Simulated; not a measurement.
## SiO2: moving Si off its site

SiO2, P3_121, a = 4.925 Å, c = 5.417 Å. The program: r2SCAN, PAW, 500 eV, Γ-centred 6×6×4 mesh on 9 atoms, Gaussian smearing 0.05 eV; no spin polarisation.

```
Si O
1.0
     4.92497    0.00000    0.00000
    -2.46248    4.26515    0.00000
     0.00000    0.00000    5.41747
Si O
3 6
Cartesian
  2.3115 0.0000 1.8058
  -1.1558 2.0018 3.6116
  1.3067 2.2633 0.0000
  1.3750 1.1448 1.1644
  3.2461 0.6184 2.9702
  2.7664 2.5020 4.7760
  0.3039 1.7632 4.2531
  -1.0875 3.1204 2.4473
  0.7836 3.6467 0.6414
```

Atom 1 (Si) moves by x along the unit vector (-0.581, 0.710, -0.398), with its periodic images; all else is held. y is the free energy of the cell over the start, F the force along the path summed over the moved atoms.

```
 x (Å) y (meV) F (eV/Å)
-0.200        ?         ?
-0.150    424.7      5.04
-0.100    203.2      3.76
-0.050     54.7      2.11
 0.000      0.0      0.00
 0.050     63.7     -2.65
 0.100    275.8     -5.96
 0.150    673.2    -10.09
 0.175    955.5    -12.53
 0.200   1302.3    -15.26
```

Problem. Fit y = c2 x² + c3 x³ + c4 x⁴ to the energies of the other rows, give the force constant, and predict energy and force of the missing row.

Solution. Least squares on the rows shown. y = 23439 x² + 36823 x³ + 43530 x⁴. The force constant is 2 c2 = 46.9 eV/Å² (for all images moving together, not for a lone atom). The force −dy/dx at the missing row is 6.35 eV/Å (computed 5.98). At x = -0.200 the fit asked for gives 712.6 meV. The run gave 701.4 meV, so the fit is 11.2 meV too high, a small miss on the scale of the series.

Run times: 10 of the runs behind this (r2SCAN single point; inputs of 9 atoms) took 9.4 to 15 s of wall time each (median 12 s), on 2 threads of Intel Xeon 6975P-C (Granite Rapids) or virtual AMD Turin (Zen 5). Launch command: `dft run input.yaml --threads 2 --pin off --max-ram 5120MiB --backend cpu --events-out ev --progress --plain --runs-dir out`. The hosts were shared, so the times are rough. The program was a development build.
